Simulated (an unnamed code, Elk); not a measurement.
## TiRu: Kohn–Sham core eigenvalues

```
CELL_PARAMETERS angstrom
3.06700 0.00000 0.00000
0.00000 3.06700 0.00000
0.00000 0.00000 3.06700
ATOMIC_POSITIONS crystal
Ti 0.50000 0.50000 0.50000
Ru 0.00000 0.00000 0.00000
```

Atom numbers follow the list: Ti1, Ru2.

The cell is COD entry 1527977, as deposited and not checked against the literature; nothing was relaxed.

All numbers below come from DFT, PBE, all-electron APW+lo, Dirac cores, scalar-relativistic bands in Elk 11.2.3 with local patches.

Numerical set-up: a Γ-centred 11×11×11 k mesh, Fermi–Dirac smearing of 0.0816 eV, R·Kmax = 8 on the mean sphere radius, lmax = 10, no spin polarisation; the unnamed code's LAPW agrees with Elk's plain run of this crystal in finding no gap (where the two part, Elk's levels and gaps are left out).

Levels are Kohn–Sham eigenvalues in eV below the Fermi level. Cores are solved by the Dirac equation on point nuclei, without Breit or QED terms; the bands are scalar-relativistic. These are initial-state values: measured binding energies are usually larger (except deep s levels of the heaviest atoms), while splittings and shifts carry over better.

Ti1 (sphere radius 2.22 bohr, 20.03 e inside): 1s 4862.5, 2s 531.51, 2p1/2 442.66, 2p3/2 436.89
Ru2 (sphere radius 2.40 bohr, 42.44 e inside): 1s 21923.0, 2s 3148.6, 2p1/2 2909.0, 2p3/2 2778.1, 3s 551.66, 3p1/2 458.74, 3p3/2 436.52, 3d3/2 272.11, 3d5/2 267.78

**Question.** What are the spin–orbit splittings of the core shells of Ti1?

**Answer.** 2p 5.8 eV.

Shifts from these values (positive: deeper below the Fermi level) under changes of the run:

```
               change  Ti1 1s (eV)  Ti1 2p3/2 (eV)  Ru2 1s (eV)  Ru2 3d5/2 (eV)
      functional AM05            ?           -0.55       -27.12           +0.07
       functional LDA       -13.01           -0.50       -29.24               ?
volume scaled by 0.97        -0.11           -0.10        +0.01           +0.02
```

**Question.** What belongs in the row "functional LDA", column "Ru2 3d5/2 (eV)"?

**Answer.** +0.14.

**Question.** Fill in "Ti1 1s (eV)" for the row "functional AM05".

**Answer.** -11.81.

Wall-clock times with 2 atoms in the input: unnamed code, 43 s, on one thread of Arm Neoverse N1 or Arm Neoverse V1 (where recorded). Some hosts were shared, so the times are rough. The unnamed code was a development build.
